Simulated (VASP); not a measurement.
# EuS (Fm-3m) in VASP: settings compared, part 2 of 2

VASP 6.6.1. The steps go on from the part before.

## Step 3: Band structure, PBE, collinear spin, ferromagnetic start, spin-orbit coupling

INCAR

```
PREC = Accurate ; ENCUT = 520
EDIFF = 1E-7 ; ISMEAR = -1
SIGMA = 0.05 ; LREAL = F
LASPH = T ; NELM = 120
ALGO = Normal ; ISIF = 2
LWAVE = F ; LCHARG = F
MAGMOM = 4.95 4.95 0 0 0 0 ; LORBIT = 11
LSORBIT = T ; GGA_COMPAT = F
LORBMOM = T ; LMAXMIX = 6
GGA = PE ; NBANDS = 35
```

KPOINTS

```
regular mesh
0
Gamma
  6 6 6
```

POSCAR

```
EuS
1.0
    0.0000000000      2.9785000000      2.9785000000
    2.9785000000      0.0000000000      2.9785000000
    2.9785000000      2.9785000000      0.0000000000
Eu S
1 1
Direct
    0.0000000000      0.0000000000      0.0000000000
    0.5000000000      0.5000000000      0.5000000000
```

KPOINTS_OPT

```
path GXWKGLUWLK,UX
20
line-mode
reciprocal
 0.0000000000  0.0000000000  0.0000000000  G
 0.5000000000  0.0000000000  0.5000000000  X

 0.5000000000  0.0000000000  0.5000000000  X
 0.5000000000  0.2500000000  0.7500000000  W

 0.5000000000  0.2500000000  0.7500000000  W
 0.3750000000  0.3750000000  0.7500000000  K

 0.3750000000  0.3750000000  0.7500000000  K
 0.0000000000  0.0000000000  0.0000000000  G

 0.0000000000  0.0000000000  0.0000000000  G
 0.5000000000  0.5000000000  0.5000000000  L

 0.5000000000  0.5000000000  0.5000000000  L
 0.6250000000  0.2500000000  0.6250000000  U

 0.6250000000  0.2500000000  0.6250000000  U
 0.5000000000  0.2500000000  0.7500000000  W

 0.5000000000  0.2500000000  0.7500000000  W
 0.5000000000  0.5000000000  0.5000000000  L

 0.5000000000  0.5000000000  0.5000000000  L
 0.3750000000  0.3750000000  0.7500000000  K

 0.6250000000  0.2500000000  0.6250000000  U
 0.5000000000  0.0000000000  0.5000000000  X
```

Potentials or basis: VASP PAW PBE potentials, release 64 (Eu, S).

The run is started by

```bash
$ cat potpaw_PBE.64/Eu/POTCAR potpaw_PBE.64/S/POTCAR > POTCAR
$ mpirun -np 1 vasp_ncl > vasp.out
```

OUTCAR:

```text
PREC = Accurate
   ENCUT = 520
   EDIFF = 1E-7
   ISMEAR = -1
   LREAL = F
   LASPH = T
   NELM = 120
   ISIF = 2
   LORBIT = 11
   LSORBIT = T
   GGA = PE

 ion  position               nearest neighbor table
   1  0.000  0.000  0.000-   2 2.98   2 2.98   2 2.98   2 2.98   2 2.98   2 2.98
   2  0.500  0.500  0.500-   1 2.98   1 2.98   1 2.98   1 2.98   1 2.98   1 2.98

  LATTYP: Found a face centered cubic cell.
 ALAT       =     5.9570000000

  Lattice vectors:

 A1 = (   0.0000000000,   2.9785000000,   2.9785000000)
 A2 = (   2.9785000000,   0.0000000000,   2.9785000000)
 A3 = (   2.9785000000,   2.9785000000,   0.0000000000)

Analysis of symmetry for initial positions (statically):
=====================================================================
 Subroutine PRICEL returns:
 Original cell was already a primitive cell.

 Routine SETGRP: Setting up the symmetry group for a
 face centered cubic supercell.

 Subroutine GETGRP returns: Found 48 space group operations
 (whereof 48 operations were pure point group operations)
 out of a pool of 48 trial point group operations.

The static configuration has the point symmetry O_h .

Analysis of symmetry for dynamics (positions and initial velocities):
=====================================================================
 Subroutine PRICEL returns:
 Original cell was already a primitive cell.

 Routine SETGRP: Setting up the symmetry group for a
 face centered cubic supercell.

 Subroutine GETGRP returns: Found 48 space group operations
 (whereof 48 operations were pure point group operations)
 out of a pool of 48 trial point group operations.

The dynamic configuration has the point symmetry O_h .

Analysis of structural, dynamic, and magnetic symmetry:
=====================================================================
 Subroutine PRICEL returns:
 Original cell was already a primitive cell.

 Routine SETGRP: Setting up the symmetry group for a
 face centered cubic supercell.

 Subroutine GETGRP returns: Found  4 space group operations
 (whereof  4 operations were pure point group operations)
 out of a pool of 48 trial point group operations.

The overall configuration has the point symmetry C_2h.

 Subroutine INISYM returns: Found  4 space group operations
 (whereof  4 operations are pure point group operations),
 and found     1 'primitive' translations

----------------------------------------------------------------------------------------

                                     Primitive cell

  volume of cell :      52.8473

  direct lattice vectors                    reciprocal lattice vectors
     0.000000000  2.978500000  2.978500000    -0.167869733  0.167869733  0.167869733
     2.978500000  0.000000000  2.978500000     0.167869733 -0.167869733  0.167869733
     2.978500000  2.978500000  0.000000000     0.167869733  0.167869733 -0.167869733

  length of vectors
     4.212235096  4.212235096  4.212235096     0.290758907  0.290758907  0.290758907

[... 1055 lines left out ...]
  -------------------------------------------------------------------------------------
  Total       -0.9730047     -0.9730047     -0.9854690     -0.0042340     -0.0000007      0.0000006
  in kB      -29.4986882    -29.4986882    -29.8765701     -0.1283621     -0.0000211      0.0000180
  external PRESSURE =     -29.6246488 kB  Pullay stress =       0.0000000 kB

 VOLUME and BASIS-vectors are now :
 -----------------------------------------------------------------------------
  energy-cutoff  :      520.00
  volume of cell :       52.85
      direct lattice vectors                 reciprocal lattice vectors
     0.000000000  2.978500000  2.978500000    -0.167869733  0.167869733  0.167869733
     2.978500000  0.000000000  2.978500000     0.167869733 -0.167869733  0.167869733
     2.978500000  2.978500000  0.000000000     0.167869733  0.167869733 -0.167869733

 POSITION                                       TOTAL-FORCE (eV/Angst)
 -----------------------------------------------------------------------------------
      0.00000      0.00000      0.00000         0.000000      0.000000     -0.000000
      2.97850      2.97850      2.97850         0.000000      0.000000      0.000000
 -----------------------------------------------------------------------------------
    total drift:                                0.000000     -0.000000     -0.000000

  FREE ENERGIE OF THE ION-ELECTRON SYSTEM (eV)
  ---------------------------------------------------
  free  energy   TOTEN  =       -20.4691176835 eV

  energy  without entropy=      -20.4575771696  energy(sigma->0) =      -20.46334743

 orbital moment (x)

 # of ion     p       d       f       tot
 ------------------------------------------------
  1        -0.010  -0.001  -0.173  -0.184
  2         0.001   0.000   0.000   0.001
 ------------------------------------------------
           -0.008  -0.001  -0.173  -0.183

 orbital moment (y)

 # of ion     p       d       f       tot
 ------------------------------------------------
  1        -0.010  -0.001  -0.173  -0.184
  2         0.001   0.000   0.000   0.001
 ------------------------------------------------
           -0.008  -0.001  -0.173  -0.183

 orbital moment (z)

 # of ion     p       d       f       tot
 ------------------------------------------------
  1         0.000   0.000   0.000   0.000
  2         0.000   0.000   0.000   0.000
 ------------------------------------------------
            0.000   0.000   0.000   0.000

 Spin-Orbit-Coupling matrix elements

 Ion:    1  E_soc:     -1.1263359
 l=   1
     0.0000000    -0.1503665    -0.1504245
    -0.1503665     0.0000000    -0.1503665
    -0.1504245    -0.1503665     0.0000000
 l=   2
     0.0000000    -0.0001003     0.0000000    -0.0001003    -0.0005673
    -0.0001003     0.0000000    -0.0003604    -0.0000839    -0.0001212
     0.0000000    -0.0003604     0.0000000    -0.0003604     0.0000000
    -0.0001003    -0.0000839    -0.0003604     0.0000000    -0.0001212
    -0.0005673    -0.0001212     0.0000000    -0.0001212     0.0000000
 l=   3
     0.0000000    -0.0031091     0.0000000     0.0000000     0.0000000    -0.0032844    -0.0303680
    -0.0031091     0.0000000    -0.0055131     0.0000000    -0.0055131    -0.0136451    -0.0031091
     0.0000000    -0.0055131     0.0000000    -0.0140201    -0.0034247    -0.0054521     0.0000000
     0.0000000     0.0000000    -0.0140201     0.0000000    -0.0140201     0.0000000     0.0000000
     0.0000000    -0.0055131    -0.0034247    -0.0140201     0.0000000    -0.0054521     0.0000000
    -0.0032844    -0.0136451    -0.0054521     0.0000000    -0.0054521     0.0000000    -0.0032844
    -0.0303680    -0.0031091     0.0000000     0.0000000     0.0000000    -0.0032844     0.0000000

 Ion:    2  E_soc:     -0.0024013
 l=   1
     0.0000000    -0.0003912    -0.0004183
    -0.0003912     0.0000000    -0.0003912
    -0.0004183    -0.0003912     0.0000000
 l=   2
     0.0000000     0.0000000     0.0000000     0.0000000     0.0000000
     0.0000000     0.0000000     0.0000000     0.0000000     0.0000000
     0.0000000     0.0000000     0.0000000     0.0000000     0.0000000
     0.0000000     0.0000000     0.0000000     0.0000000     0.0000000
     0.0000000     0.0000000     0.0000000     0.0000000     0.0000000
 l=   3
     0.0000000     0.0000000     0.0000000     0.0000000     0.0000000     0.0000000     0.0000000
     0.0000000     0.0000000     0.0000000     0.0000000     0.0000000     0.0000000     0.0000000
     0.0000000     0.0000000     0.0000000     0.0000000     0.0000000     0.0000000     0.0000000
     0.0000000     0.0000000     0.0000000     0.0000000     0.0000000     0.0000000     0.0000000
     0.0000000     0.0000000     0.0000000     0.0000000     0.0000000     0.0000000     0.0000000
     0.0000000     0.0000000     0.0000000     0.0000000     0.0000000     0.0000000     0.0000000
     0.0000000     0.0000000     0.0000000     0.0000000     0.0000000     0.0000000     0.0000000

 total charge

# of ion       s       p       d       f       tot
--------------------------------------------------
    1        2.027   5.792   0.310   6.645  14.774
    2        1.316   2.429   0.000   0.000   3.745
--------------------------------------------------
tot          3.343   8.221   0.310   6.645  18.519

 magnetization (x)

# of ion       s       p       d       f       tot
--------------------------------------------------
    1       -0.010  -0.076   0.064   4.651   4.629
    2       -0.005  -0.045   0.000   0.000  -0.050
--------------------------------------------------
tot         -0.015  -0.121   0.064   4.651   4.579

 magnetization (y)

# of ion       s       p       d       f       tot
--------------------------------------------------
    1       -0.010  -0.076   0.064   4.651   4.629
    2       -0.005  -0.045   0.000   0.000  -0.050
--------------------------------------------------
tot         -0.015  -0.121   0.064   4.651   4.579

 magnetization (z)

# of ion       s       p       d       f       tot
--------------------------------------------------
    1        0.000   0.000   0.000   0.000   0.000
    2        0.000   0.000   0.000   0.000   0.000
--------------------------------------------------
tot          0.000   0.000   0.000   0.000   0.000
```

Results:

| Property | Result |
| --- | --- |
| Free energy | -20.4691 eV |
| Pressure | -3.0 GPa |
| Net moment | 6.93 μB per cell |
| Valence electrons inside the program's atomic spheres | Eu 14.77; S 3.75 |

Moments on the atoms (μB; x, y, z):
```
Eu   4.63  4.63  0.00
S   -0.05 -0.05  0.00
```

Caveat: a cell with one magnetic atom can't hold antiferromagnetic order, which such compounds often take; without U or exact exchange the f levels are misplaced, which can close gaps and shift moments and volumes.

## Step 4: Band structure, LDA, collinear spin, ferromagnetic start

INCAR

```
SYSTEM = EuS
ALGO = Normal
EDIFF = 1E-7
ENCUT = 520
GGA = CA
ISIF = 2
ISMEAR = -1
ISPIN = 2
LASPH = .True.
LCHARG = .False.
LMAXMIX = 6
LORBIT = 11
LREAL = .False.
LWAVE = .False.
MAGMOM = 7 0
NBANDS = 22
NELM = 120
PREC = Accurate
SIGMA = 0.05
```

KPOINTS

```
k-points
0
Gamma
  8 8 8
  0 0 0
```

POSCAR is that of step 3.

Edit KPOINTS_OPT of step 3 so:

```diff
@@ -1,3 +1,3 @@
 path GXWKGLUWLK,UX
-20
+15
 line-mode
```

The run is started by

```bash
$ cat potpaw_PBE.64/Eu/POTCAR potpaw_PBE.64/S/POTCAR > POTCAR
$ mpirun -np 1 vasp_std > vasp.out
```

Results (log left out):

| Quantity | Value |
| --- | --- |
| Free energy | -20.5391 eV |
| Pressure | -7.6 GPa |
| Band gap along the path | none (metal or under the smearing width) |
| Net moment | 6.95 μB per cell |
| Site moments | Eu +6.59; S -0.06 μB |
| Valence electrons inside the program's atomic spheres | Eu 14.68; S 3.69 |

Levels at the corners of the path, in eV from the Fermi level:
Spin up:
| point | band 12 | band 13 | band 14 | band 15 | band 16 | band 17 | band 18 | band 19 |
| --- | --- | --- | --- | --- | --- | --- | --- | --- |
| Γ | -0.26 | 0.06 | 0.06 | 0.06 | 0.77 | 1.02 | 1.02 | 1.02 |
| X | -0.32 | -0.32 | -0.28 | -0.09 | -0.09 | 3.04 | 3.15 | 4.46 |
| X | -0.32 | -0.32 | -0.28 | -0.09 | -0.09 | 3.04 | 3.15 | 4.46 |
| W | -0.34 | -0.30 | -0.28 | -0.25 | 1.89 | 1.89 | 3.51 | 3.90 |
| W | -0.34 | -0.30 | -0.28 | -0.25 | 1.89 | 1.89 | 3.51 | 3.90 |
| K | -0.33 | -0.32 | -0.28 | -0.22 | 0.78 | 3.62 | 3.97 | 4.01 |
| K | -0.33 | -0.32 | -0.28 | -0.22 | 0.78 | 3.62 | 3.97 | 4.01 |
| Γ | -0.26 | 0.06 | 0.06 | 0.06 | 0.77 | 1.02 | 1.02 | 1.02 |
| Γ | -0.26 | 0.06 | 0.06 | 0.06 | 0.77 | 1.02 | 1.02 | 1.02 |
| L | -0.31 | -0.31 | -0.28 | -0.26 | 2.97 | 3.19 | 3.58 | 3.58 |
| L | -0.31 | -0.31 | -0.28 | -0.26 | 2.97 | 3.19 | 3.58 | 3.58 |
| U | -0.33 | -0.32 | -0.28 | -0.22 | 0.78 | 3.62 | 3.97 | 4.01 |
| U | -0.33 | -0.32 | -0.28 | -0.22 | 0.78 | 3.62 | 3.97 | 4.01 |
| W | -0.34 | -0.30 | -0.28 | -0.25 | 1.89 | 1.89 | 3.51 | 3.90 |
| W | -0.34 | -0.30 | -0.28 | -0.25 | 1.89 | 1.89 | 3.51 | 3.90 |
| L | -0.31 | -0.31 | -0.28 | -0.26 | 2.97 | 3.19 | 3.58 | 3.58 |
| L | -0.31 | -0.31 | -0.28 | -0.26 | 2.97 | 3.19 | 3.58 | 3.58 |
| K | -0.33 | -0.32 | -0.28 | -0.22 | 0.78 | 3.62 | 3.97 | 4.01 |
| U | -0.33 | -0.32 | -0.28 | -0.22 | 0.78 | 3.62 | 3.97 | 4.01 |
| X | -0.32 | -0.32 | -0.28 | -0.09 | -0.09 | 3.04 | 3.15 | 4.46 |
Spin down:
```tsv
point	band 6	band 7	band 8	band 9	band 10	band 11
Γ	-2.52	-2.52	-2.52	1.18	1.66	1.66
X	-3.70	-2.88	-2.88	-0.35	3.71	3.84
X	-3.70	-2.88	-2.88	-0.35	3.71	3.84
W	-3.91	-3.50	-3.50	2.04	2.04	3.88
W	-3.91	-3.50	-3.50	2.04	2.04	3.88
K	-3.92	-3.62	-3.30	0.95	3.44	3.77
K	-3.92	-3.62	-3.30	0.95	3.44	3.77
Γ	-2.52	-2.52	-2.52	1.18	1.66	1.66
Γ	-2.52	-2.52	-2.52	1.18	1.66	1.66
L	-5.15	-3.69	-3.69	2.63	3.70	3.70
L	-5.15	-3.69	-3.69	2.63	3.70	3.70
U	-3.92	-3.62	-3.30	0.95	3.44	3.77
U	-3.92	-3.62	-3.30	0.95	3.44	3.77
W	-3.91	-3.50	-3.50	2.04	2.04	3.88
W	-3.91	-3.50	-3.50	2.04	2.04	3.88
L	-5.15	-3.69	-3.69	2.63	3.70	3.70
L	-5.15	-3.69	-3.69	2.63	3.70	3.70
K	-3.92	-3.62	-3.30	0.95	3.44	3.77
U	-3.92	-3.62	-3.30	0.95	3.44	3.77
X	-3.70	-2.88	-2.88	-0.35	3.71	3.84
```

Caveat: the PAW data sets were made with another functional, which shifts forces and pressure a little; spin-orbit coupling is left out, which moves the levels of the heavy elements; a cell with one magnetic atom can't hold antiferromagnetic order, which such compounds often take; without U or exact exchange the f levels are misplaced, which can close gaps and shift moments and volumes. The state reached can hang on the start; a lower one may exist.

## Step 5: The runs side by side

```csv
level,spin,k mesh,pressure (GPa),moment (μB)
PBE,"collinear, ferromagnetic start",8 × 8 × 8,-2.8,6.98
PBE,"collinear, ferromagnetic start, SOC",6 × 6 × 6,-3.0,6.93
LDA,"collinear, ferromagnetic start",8 × 8 × 8,-7.6,6.95
```

Alike in all rows: task band structure; potentials or basis VASP PAW PBE potentials, release 64 (Eu, S); cell as given; cutoff (eV) 520; smearing fermi-dirac 0.05 eV.

The pressure there spans -7.6 GPa (LDA) to -2.8 GPa (PBE); a positive pressure means that this level wants a larger cell, a negative one a smaller.

Caveats: a cell with one magnetic atom can't hold antiferromagnetic order, which such compounds often take; without U or exact exchange the f levels are misplaced, which can close gaps and shift moments and volumes; spin-orbit coupling is left out, which moves the levels of the heavy elements (some runs); the PAW data sets were made with another functional, which shifts forces and pressure a little (some runs).

Total energies depend on the potentials used, so only differences within one code and one set of settings carry meaning.

## Step 6: Comparison with measurements

Step 2. A measured gap of EuS is 1.72 eV (optical; 300 K; powder; “Crystal-field mediated electronic transitions of EuS up to 35 GPa”, 2022, pmc:8786971); the calculated 0.00 eV misses it by -1.72 eV. So large a miss can be the level of theory's own, or it may mean another phase, state or a wrong row. Spin-orbit coupling on Eu is left out. The value is that of PBE, without temperature or zero-point motion. Semilocal functionals fall short of measured gaps as a rule. The run's magnetic order (collinear spin, ferromagnetic start) needn't be the measured crystal's.

Step 4. A measured gap of EuS is 1.72 eV (optical; 300 K; powder; “Crystal-field mediated electronic transitions of EuS up to 35 GPa”, 2022, pmc:8786971); the calculated 0.00 eV misses it by -1.72 eV. So large a miss can be the level of theory's own, or it may mean another phase, state or a wrong row. Spin-orbit coupling on Eu is left out. The value is that of LDA, without temperature or zero-point motion. Semilocal functionals fall short of measured gaps as a rule. The run's magnetic order (collinear spin, ferromagnetic start) needn't be the measured crystal's.
